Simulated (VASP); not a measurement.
Crystal: TiPd.

```
CELL_PARAMETERS angstrom
2.81471 0.00000 0.00000
0.00000 2.81471 0.00000
0.00000 0.00000 3.86576
ATOMIC_POSITIONS crystal
Pd 0.50000 0.50000 0.50000
Ti 0.00000 0.00000 0.00000
```

The cell comes from a database or a generator and needn't be the stable form of this composition.

```yaml
Program: VASP 6.6.1
Task: relaxation of cell and atoms
Functional: BLYP
Potentials_or_basis: VASP PAW PBE potentials, release 64 (Pd, Ti_sv)
Cutoff: 600 eV
k_mesh: 9 × 9 × 7
Occupations: fermi-dirac, width 0.05 eV
Spin: no spin polarisation
```

At the start: pressure 10.1 GPa; volume 15.31 Å³/atom.

Where does the relaxation end?

Over 6 steps the energy falls by 31.3 meV/atom and the volume is 16.33 Å³/atom (+6.6 %); space group P4/mmm (No. 123, to 0.05 Å).

The path:
| step | energy change (eV) | largest force (eV/Å) | pressure (GPa) | volume (Å³) |
| --- | --- | --- | --- | --- |
| 1 | 0.0000 | 0.0000 | 10.12 | 30.63 |
| 2 | 0.0085 | 0.0000 | -8.40 | 35.12 |
| 3 | -0.0605 | 0.0000 | -0.18 | 32.68 |
| 4 | -0.0605 | 0.0000 | -0.01 | 32.64 |
| 5 | -0.0619 | 0.0000 | 0.03 | 32.65 |
| 6 | -0.0625 | 0.0000 | 0.07 | 32.66 |

Final structure:
```cif
data_structure
_symmetry_space_group_name_H-M 'P 1'
_symmetry_Int_Tables_number 1
_cell_length_a 2.8939
_cell_length_b 2.8939
_cell_length_c 3.8999
_cell_angle_alpha 90.000
_cell_angle_beta 90.000
_cell_angle_gamma 90.000
_cell_volume 32.66
loop_
_atom_site_label
_atom_site_type_symbol
_atom_site_fract_x
_atom_site_fract_y
_atom_site_fract_z
_atom_site_occupancy
Pd1 Pd 0.50000 0.50000 0.50000 1
Ti1 Ti 0.00000 0.00000 0.00000 1
```

Caveat: the PAW data sets were made with another functional, which shifts forces and pressure a little.

The BLYP cell relaxation behind this (2 atoms in its input) needed 77 s (wall time) on one MPI rank of Intel Xeon 6975P-C (Granite Rapids). The command was `mpirun -np 1 vasp_std > vasp.out`. The host was shared with other jobs.
